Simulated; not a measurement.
AlGaAs2 under pressure: fit and missing row

AlGaAs2, R3m, a = 4.057 Å, c = 19.872 Å. The structure is a Materials Project entry; whether it is the stable form wasn't checked. The program: PBE, PAW, 420 eV, Γ-centred 12×12×12 mesh on 4 atoms, Gaussian smearing 0.02 eV; no spin polarisation. Cell and atoms are relaxed at each pressure, and no other structure is tried, so the rows at high pressure may lie past a change of phase.

| V (Å³/atom) | P (GPa) |
| --- | --- |
| 20.062 | 14.98 |
| 21.363 | 8.01 |
| 22.636 | 2.96 |
| 23.607 | 0.00 |
| ? | -2.99 |

Question: Take V0 = 23.607 Å³/atom, fit the third-order Birch–Murnaghan form to the other rows, and predict the missing volume.

Answer: With the Eulerian strain f = ½[(V0/V)^(2/3) − 1] and y = P/[3f(1 + 2f)^(5/2)], the form is the line y = B0 + 1.5 B0 (B0′ − 4) f. Rows (f, y): 0.05729, 66.5; 0.03443, 65.7; 0.01420, 64.8. Means f = 0.03531, y = 65.667; Σ(Δf)² = 0.0009295, ΣΔfΔy = 0.03658; the slope is their ratio. y = 64.28 + 39.36 f GPa, so B0 = 64.3 GPa and B0′ = 4 + 2 × (39.36)/(3 × 64.28) = 4.41. P = -2.99 GPa is met at f = -0.01709 (y = 63.61), so V = V0 (1 + 2f)^(−3/2) = 24.871 Å³/atom. The run gave 24.884 Å³/atom, so the fit is 0.013 Å³/atom too low, a small miss on the scale of the series. The form still works here, 50 % of the fitted range beyond its end.

Cost: 9 of the runs behind this (inputs of 4 atoms) took 49 s to 3.2 min of wall time each (median 65 s), on 1 to 4 threads of Arm Neoverse V2. Among them: PBE cell relaxation, 58 s on 4 threads. Launch command of the longest: `dft run input.yaml --threads 1 --pin off --max-ram 2560MiB --backend cpu --events-out ev --progress --plain --runs-dir out`. The hosts were shared, and the program was a development build.
